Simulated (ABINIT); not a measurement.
# Nb2AsC (P6_3/mmc) in ABINIT: band structure with r2SCAN

Aim: the band structure of Nb2AsC with r2SCAN.

All numbers are computed with ABINIT 10.8.3 (patched build); they aren't measurements. Logs are shortened: lines on timing, memory, paths and dates and some standing lists are left out, and cuts for length are marked. The log counts tension as positive stress, the text compression.

**1. Starting point**

It takes space group P6_3/mmc (No. 194, hexagonal). Conventional cell: a = 3.357 Å, b = 3.357 Å, c = 11.932 Å, α = 90.00°, β = 90.00°, γ = 120.00°. Nb (site symmetry 3m) has 3 C at 2.24 Å as nearest neighbours. Around As (site symmetry -6m2) lie 6 Nb at 2.68 Å. C (site symmetry -3m) has 6 Nb at 2.24 Å as nearest neighbours.

The cell comes from a database or a generator and needn't be the stable form of this composition.

**2. Band structure, r2SCAN**

Contents of run.abi:

```
ndtset 2

pp_dirpath "./"
pseudos "Nb.GGA_PBE-JTH.xml, As.GGA_PBE-JTH.xml, C.GGA_PBE-JTH.xml"

acell 6.3442673039 6.3442673038 22.5481296703
rprim
     1.0000000000     0.0000000000     0.0000000000
    -0.5000000000     0.8660254038     0.0000000000
     0.0000000000     0.0000000000     1.0000000000
ntypat 3
znucl 41 33 6
natom 8
typat 1 1 1 1 2 2 3 3
xred
     0.3333333333     0.6666666667     0.0946661600
     0.6666666667     0.3333333333     0.5946661600
     0.6666666667     0.3333333333     0.9053338400
     0.3333333333     0.6666666667     0.4053338400
     0.3333333333     0.6666666667     0.7500000000
     0.6666666667     0.3333333333     0.2500000000
     0.0000000000     0.0000000000     0.0000000000
     0.0000000000     0.0000000000     0.5000000000

ecut 23.0
pawecutdg 45.0

ixc -497498
usekden 1
pawxcdev 0

occopt 3
tsmear 0.00183747

nstep 100

iomode 3
prtwf 0
prteig 0
prtebands 0
prtden1 1
prtkden1 1

kptopt1 1
ngkpt1 6 6 2
nshiftk1 1
shiftk1 0.0 0.0 0.0
nband1 54
tolvrs1 1.0e-7

iscf2 -2
getden2 1
getkden2 1
nband2 60
nbdbuf2 4
tolwfr2 1.0e-11
kptopt2 -7
ndivsm2 8
prteig2 1
kptbounds2
     0.0000000000     0.0000000000     0.0000000000
     0.5000000000     0.0000000000     0.0000000000
     0.3333333333     0.3333333333     0.0000000000
     0.0000000000     0.0000000000     0.0000000000
     0.0000000000     0.0000000000     0.5000000000
     0.5000000000     0.0000000000     0.5000000000
     0.3333333333     0.3333333333     0.5000000000
     0.0000000000     0.0000000000     0.5000000000
```

Potentials or basis: JTH PAW PBE v2.0.

Launch:

```bash
mpirun --bind-to none -np 4 abinit run.abi > log 2>&1
```

run.abo:

```text
.Version 10.8.3 of ABINIT
 DATASET    1 : space group P6_3/m m c (#194); Bravais hP (primitive hexag.)
================================================================================
 Values of the parameters that define the memory need for DATASET  1.
     intxc =       0    ionmov =       0      iscf =      17    lmnmax =      18
     lnmax =       6     mgfft =     100  mpssoang =       3    mqgrid =    6809
     natom =       8  nloc_mem =       2    nspden =       1   nspinor =       1
    nsppol =       1      nsym =      24    n1xccc =       1    ntypat =       3
    occopt =       3   xclevel =       2
       mpw =        4176          nfft =       90000          nkpt =          14
Pmy_natom=         2
 PAW method is used; the additional fine FFT grid is defined by:
   mgfftf=       144    nfftf =    230400
================================================================================
================================================================================

 DATASET    2 : space group P6_3/m m c (#194); Bravais hP (primitive hexag.)
================================================================================
 Values of the parameters that define the memory need for DATASET  2.
     intxc =       0    ionmov =       0      iscf =      -2    lmnmax =      18
     lnmax =       6     mgfft =     100  mpssoang =       3    mqgrid =    6809
     natom =       8  nloc_mem =       2    nspden =       1   nspinor =       1
    nsppol =       1      nsym =      24    n1xccc =       1    ntypat =       3
    occopt =       3   xclevel =       2
       mpw =        4176          nfft =       90000          nkpt =         189
Pmy_natom=         2
 PAW method is used; the additional fine FFT grid is defined by:
   mgfftf=       144    nfftf =    230400
================================================================================
================================================================================

--------------------------------------------------------------------------------
------------- Echo of variables that govern the present computation ------------
--------------------------------------------------------------------------------
 -outvars: echo values of preprocessed input variables --------
            acell      6.3442673039E+00  6.3442673038E+00  2.2548129670E+01 Bohr
              amu      9.29063800E+01  7.49215900E+01  1.20110000E+01
             ecut      2.30000000E+01 Hartree
           getden1          0
           getden2          1
          getkden1          0
          getkden2          1
             iscf1         17
             iscf2         -2
                       outvar_i_n : Printing only first  50 k-points.
              ixc     -497498
           jdtset        1    2
                       outvar_i_n : Printing only first  50 k-points.
           kptopt1          1
           kptopt2         -7
         kptrlatt        6    0    0      0    6    0      0    0    2
          kptrlen1     3.80656038E+01
          kptrlen2     3.00000000E+01
            natom           8
            nband1         54
            nband2         60
           nbdbuf1          0
           nbdbuf2          4
           ndtset           2
           ndivsm1          0
           ndivsm2          8
            ngfft          30      30     100
          ngfftdg          40      40     144
             nkpt1         14
             nkpt2        189
            nstep         100
             nsym          24
           ntypat           3
           occopt           3
        pawecutdg      4.50000000E+01 Hartree
         pawxcdev           0
        prtebands           0
           prteig1          0
           prteig2          1
          prtkden           1
            prtwf           0
            rprim      1.0000000000E+00  0.0000000000E+00  0.0000000000E+00
                      -5.0000000000E-01  8.6602540380E-01  0.0000000000E+00
[... 357 lines left out ...]
  5.51E-12  8.90E-12  8.18E-12  7.32E-12  1.52E-12  3.32E-12  9.83E-12  6.09E-12
  1.80E-07  1.05E-09  1.84E-06  5.50E-08
 -1.6393E+00 -1.6392E+00 -1.6352E+00 -1.6351E+00 -8.7142E-01 -8.7142E-01
 -8.7141E-01 -8.7141E-01 -8.7079E-01 -8.7079E-01 -8.7079E-01 -8.7079E-01
[... 3566 lines left out ...]
  3.53E-12  8.75E-12  7.57E-12  6.03E-12  4.88E-12  9.15E-12  4.42E-12  7.53E-12
  4.01E-12  6.30E-12  4.13E-12  5.48E-12  2.77E-12  6.62E-12  5.32E-12  6.80E-12
  4.00E-12  4.68E-12  3.14E-12  6.11E-12  7.51E-12  9.99E-12  6.34E-12  6.45E-12
  4.11E-12  5.90E-12  4.79E-08  1.56E-07
 -1.6393E+00 -1.6393E+00 -1.6351E+00 -1.6351E+00 -8.7141E-01 -8.7141E-01
 -8.7141E-01 -8.7141E-01 -8.7079E-01 -8.7079E-01 -8.7079E-01 -8.7079E-01
 -8.7023E-01 -8.7023E-01 -7.4724E-01 -7.4724E-01 -7.2744E-01 -7.2744E-01
 -7.2744E-01 -7.2744E-01 -7.2516E-01 -7.2516E-01 -7.2314E-01 -7.2314E-01
 -7.2314E-01 -7.2314E-01 -3.4417E-02 -3.4417E-02  3.3179E-02  3.3179E-02
  2.2726E-01  2.2726E-01  2.9324E-01  2.9324E-01  2.9324E-01  2.9324E-01
  3.6093E-01  3.6093E-01  4.2712E-01  4.2712E-01  4.2712E-01  4.2712E-01
  4.4582E-01  4.4582E-01  4.4582E-01  4.4582E-01  4.7080E-01  4.7080E-01
  5.3580E-01  5.3580E-01  5.3580E-01  5.3580E-01  5.6307E-01  5.6307E-01
  5.7347E-01  5.7347E-01  5.7347E-01  5.7347E-01  6.6626E-01  6.6626E-01

Result for kinetic energy density :

--------------------------------------------------------------------------------
 Total kinetic energy density [Ha/Bohr^3]
)     Maximum=    1.2682E+00  at reduced coord.    0.6750    0.3500    0.9028
)     Minimum=    5.8445E-03  at reduced coord.    0.0000    0.0000    0.1736
   Integrated=    6.6870E+01
--------------------------------------------------------------------------------

--- !ResultsGS
iteration_state: {dtset: 2, }
comment   : Summary of ground state results
lattice_vectors:
- [  6.3442673,   0.0000000,   0.0000000, ]
- [ -3.1721337,   5.4942967,   0.0000000, ]
- [  0.0000000,   0.0000000,  22.5481297, ]
lattice_lengths: [   6.34427,    6.34427,   22.54813, ]
lattice_angles: [ 90.000,  90.000, 120.000, ] # degrees, (23, 13, 12)
lattice_volume:   7.8596662E+02
convergence: {deltae:  0.000E+00, res2:  0.000E+00, residm:  9.996E-12, diffor:  0.000E+00, }
etotal    :  -3.98921066E+02
entropy   :   0.00000000E+00
fermie    :   4.73731690E-01
cartesian_stress_tensor: null
pressure_GPa: null
xred      :
- [  3.3333E-01,   6.6667E-01,   9.4666E-02, Nb]
- [  6.6667E-01,   3.3333E-01,   5.9467E-01, Nb]
- [  6.6667E-01,   3.3333E-01,   9.0533E-01, Nb]
- [  3.3333E-01,   6.6667E-01,   4.0533E-01, Nb]
- [  3.3333E-01,   6.6667E-01,   7.5000E-01, As]
- [  6.6667E-01,   3.3333E-01,   2.5000E-01, As]
- [ -1.8504E-17,  -1.8504E-17,   0.0000E+00,  C]
- [ -1.8504E-17,  -1.8504E-17,   5.0000E-01,  C]
cartesian_forces: null
force_length_stats: {min: null, max: null, mean: null, }
...

 Integrated electronic density in atomic spheres:
 ------------------------------------------------
 Atom  Sphere_radius  Integrated_density
    1        2.22094         10.13396139
    2        2.22094         10.13396139
    3        2.22094         10.13396139
    4        2.22094         10.13396139
    5        2.10392         12.79711443
    6        2.10392         12.79711443
    7        1.50737          2.39254219
    8        1.50737          2.39254219

================================================================================

 ----iterations are completed or convergence reached----

 Mean square residual over all n,k,spin=   56.722E-13; max=  99.962E-13
 reduced coordinates (array xred) for    8 atoms
       0.333333333333      0.666666666667      0.094666160000
       0.666666666667      0.333333333333      0.594666160000
       0.666666666667      0.333333333333      0.905333840000
       0.333333333333      0.666666666667      0.405333840000
       0.333333333333      0.666666666667      0.750000000000
       0.666666666667      0.333333333333      0.250000000000
      -0.000000000000     -0.000000000000      0.000000000000
      -0.000000000000     -0.000000000000      0.500000000000

 cartesian coordinates (angstrom) at end:
    1      0.00000000001764     1.93830438469814     1.12955249006995
    2      1.67862083742047     0.96915219234907     7.09553067102682
    3      1.67862083742047     0.96915219234907    10.80240387184382
    4      0.00000000001764     1.93830438469814     4.83642569088693
    5      0.00000000001764     1.93830438469814     8.94896727143532
    6      1.67862083742047     0.96915219234907     2.98298909047844
    7     -0.00000000000000    -0.00000000000000     0.00000000000000
    8     -0.00000000000000    -0.00000000000000     5.96597818095688
 length scales=  6.344267303900  6.344267303800 22.548129670300 bohr
              =  3.357241674823  3.357241674770 11.931956361914 angstroms
 Eigenvalues (hartree) for nkpt= 189  k points:
 kpt#   1, nband= 60, wtk=  1.00000, kpt=  0.0000  0.0000  0.0000 (reduced coord)
  -1.63933   -1.63923   -1.63520   -1.63509   -0.87142   -0.87142   -0.87141   -0.87141
  -0.87079   -0.87079   -0.87079   -0.87079   -0.87023   -0.87023   -0.74827   -0.74610
  -0.72754   -0.72754   -0.72734   -0.72734   -0.72642   -0.72401   -0.72325   -0.72325
  -0.72305   -0.72305   -0.04378   -0.01754    0.00918    0.05109    0.20596    0.25535
   0.28982    0.28982    0.29711    0.29711    0.32431    0.40162    0.41820    0.41820
   0.43025    0.43025    0.43260    0.43260    0.44404    0.48700    0.48700    0.48877
   0.50958    0.50958    0.52908    0.52908    0.54586    0.54586    0.54870    0.57610
   0.62910    0.63636    0.63637    0.67547
 kpt#   2, nband= 60, wtk=  1.00000, kpt=  0.0152  0.0000  0.0000 (reduced coord)
  -1.63933   -1.63923   -1.63520   -1.63509   -0.87142   -0.87141   -0.87141   -0.87141
  -0.87079   -0.87079   -0.87079   -0.87079   -0.87023   -0.87023   -0.74826   -0.74609
  -0.72767   -0.72755   -0.72740   -0.72735   -0.72633   -0.72398   -0.72327   -0.72325
  -0.72307   -0.72305   -0.04363   -0.01744    0.00928    0.05105    0.20616    0.25550
   0.28979    0.28990    0.29597    0.29718    0.32547    0.40123    0.41750    0.41829
   0.42986    0.42990    0.43232    0.43271    0.44378    0.48695    0.48721    0.48876
   0.50945    0.50947    0.52905    0.52951    0.54591    0.54599    0.54936    0.57665
[... 1254 lines left out ...]
  -0.87099   -0.87099   -0.87098   -0.87098   -0.87004   -0.87004   -0.74457   -0.74457
  -0.74271   -0.74271   -0.73629   -0.73629   -0.72919   -0.72919   -0.72592   -0.72592
  -0.72519   -0.72519    0.03419    0.03419    0.05952    0.05952    0.23495    0.23495
   0.28211    0.28211    0.30473    0.30473    0.31916    0.31916    0.32622    0.32622
   0.34617    0.34617    0.41613    0.41613    0.48155    0.48155    0.53036    0.53036
   0.55318    0.55318    0.56036    0.56036    0.58987    0.58987    0.61460    0.61460
   0.63691    0.63691    0.66215    0.66216
 kpt# 143, nband= 60, wtk=  1.00000, kpt=  0.4035  0.1930  0.5000 (reduced coord)
  -1.63625   -1.63625   -1.63536   -1.63536   -0.87135   -0.87135   -0.87111   -0.87111
  -0.87100   -0.87100   -0.87099   -0.87099   -0.87004   -0.87004   -0.74428   -0.74428
  -0.74256   -0.74256   -0.73686   -0.73686   -0.72919   -0.72919   -0.72610   -0.72610
  -0.72518   -0.72518    0.03544    0.03544    0.05929    0.05929    0.23803    0.23803
   0.28213    0.28213    0.30210    0.30210    0.31831    0.31831    0.32608    0.32608
   0.34404    0.34404    0.41909    0.41909    0.47710    0.47710    0.52679    0.52679
   0.55321    0.55321    0.56070    0.56070
```

Wall time 17 min (4 MPI ranks of Arm Neoverse V2, shared host); peak memory 1.5 GiB.

Results:

```
Free energy                                           : -10855.1952 eV
Pressure                                              : -2.2 GPa
Largest force                                         : 0.243 eV/Å
Band gap on the k mesh                                : none (metal or under the smearing width)
Valence electrons inside the program's atomic spheres : Nb 10.13; As 12.80; C 2.39
```

Forces on the atoms (eV/Å):
```
Nb   0.000  0.000 -0.243
Nb   0.000  0.000 -0.243
Nb   0.000  0.000  0.243
Nb   0.000  0.000  0.243
As   0.000  0.000  0.000
As   0.000  0.000  0.000
C    0.000  0.000  0.000
C    0.000  0.000  0.000
```

Levels at the corners of the path, in eV from the Fermi level:
```
point  band 43  band 44  band 45  band 46  band 47  band 48
    Γ    -1.12    -1.12    -0.81     0.36     0.36     0.41
    M    -2.16    -1.00     1.27     1.44     1.49     1.72
    K    -1.68    -0.29    -0.29     0.29     0.70     0.70
    Γ    -1.12    -1.12    -0.81     0.36     0.36     0.41
    A    -0.76    -0.76    -0.76    -0.76    -0.08    -0.08
    L    -1.64    -1.64     1.40     1.40     1.73     1.73
    H    -0.91    -0.91    -0.33    -0.33     0.72     0.72
    A    -0.76    -0.76    -0.76    -0.76    -0.08    -0.08
```

Caveat: the k mesh is coarse (spacing up to 0.36 Å⁻¹), so the values aren't converged; totals of a meta-GGA on PAW files have another zero than those of a GGA; the PAW data sets were made with another functional, which shifts forces and pressure a little.
